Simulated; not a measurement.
# YTe: what symmetry allows forces and stress to be

```
Y Te
1.0
     0.00000    3.04750    3.04750
     3.04750    0.00000    3.04750
     3.04750    3.04750    0.00000
Y Te
1 1
Direct
  0.00000 0.00000 0.00000
  0.51477 0.51477 0.48523
```

Method: DFT PBEsol, scalar-relativistic, plane waves, PAW.

Cutoff 420 eV; k points 10×10×10 on the computed 2-atom cell (Γ-centred); Gaussian smearing, width 0.10 eV; no spin polarisation.

This distorted cell has space group I4mm, with 8 operations.

Task: Without a calculation: in which directions can each atom feel a force?

Result: A force must be left unchanged by every operation that keeps its atom in place, so it lies in the space that those operations leave fixed. Atoms that the group maps onto each other feel forces of one size.
```
atom site symmetry operations at the site equivalent to atom allowed force (Cartesian)
  Y1            4mm                       8                   1   along (0.00, 0.00, 1.00)
 Te2            4mm                       8                   2   along (0.00, 0.00, 1.00)
```

That leaves 2 independent force components of 6, tied by 1 condition that the forces sum to zero, so 1 remains. A relaxation in this cell that keeps the symmetry moves the atoms in these directions alone.

Task: And the stress tensor?

Result: It must be invariant under the point group, which leaves 2 independent components: yz, xz, xy vanish; xx = yy.

Task: Do the computed values obey this?

Result: Yes. Forces (eV/Å):
```
Y1   0.000  0.000  0.536
Te2  0.000  0.000 -0.536
```

Stress (GPa, compression positive, xx yy zz yz xz xy): -0.58 -0.58 0.27 0.00 0.00 0.00. The program imposes the same operations on density, forces and stress, so this confirms the analysis and is no independent test of the calculation.

Timing: the PBEsol single point behind this (2 atoms in its input) needed 19 s (wall time) on one thread (processor not recorded). The command was `dft run input.yaml --threads 1 --pin off --max-ram 1331MiB --backend cpu --events-out ev --progress --plain --runs-dir out`. The program was a development build.
